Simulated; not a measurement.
Relativity along a family in space group Fm-3m

All-electron LAPW with PBE. Each compound is solved scalar-relativistically and non-relativistic at one fixed cell (conventional cell and sites; prototypes and MP cells are computed structures that needn't be known phases). Gaps are the smallest over the k mesh and a high-symmetry path, and those under 0.4 eV may close elsewhere:

KCl: a = 6.31 Å, b = 6.31 Å, c = 6.31 Å; K 4a (0.000 0.000 0.000), Cl 4b (0.500 0.000 0.000); 7×7×7 mesh, smearing 0.03 eV, COD 9003114, measured
RbCl: a = 6.55 Å, b = 6.55 Å, c = 6.55 Å; Rb 4a (0.000 0.000 0.000), Cl 4b (0.500 0.000 0.000); 6×6×6 mesh, smearing 0.03 eV, COD 8103714, reported, may be off
AgCl: a = 5.61 Å, b = 5.61 Å, c = 5.61 Å; Ag 4a (0.000 0.000 0.000), Cl 4b (0.500 0.000 0.000); 12×12×12 mesh, smearing 0.08 eV, rocksalt type, relaxed by us
TlCl: a = 6.53 Å, b = 6.53 Å, c = 6.53 Å; Tl 4a (0.000 0.000 0.000), Cl 4b (0.500 0.000 0.000); 12×12×12 mesh, smearing 0.05 eV, rocksalt type, relaxed by us

```tsv
compound	largest Z	P scalar (GPa)	P non-relativistic less P scalar (GPa)	gap scalar (eV)	gap non-relativistic (eV)
KCl	19	0.6	+0.04	5.16	5.24
RbCl	37	1.2	?	5.05	5.22
AgCl	47	0.0	?	0.92	1.67
TlCl	81	0.0	?	2.56	0.83
```

(1) What belongs in the row "TlCl", column "P non-relativistic less P scalar (GPa)"?

(2) What belongs in the row "AgCl", column "P non-relativistic less P scalar (GPa)"?

(3) Give the missing entry: row "RbCl", column "P non-relativistic less P scalar (GPa)".

## Answers

(1) +1.21.

(2) +1.76.

(3) +0.14.

Cost: 8 timed runs behind this (inputs of 2 atoms) took 3.9 to 23 s of wall time each (median 11 s), on one thread of Arm Neoverse V1 (where recorded). Launch command of the longest: `dft run input.yaml --threads 1 --pin off --max-ram 2048MiB --backend cpu --events-out ev --progress --plain --runs-dir out`. Some hosts were shared with other jobs. The program was a development build.
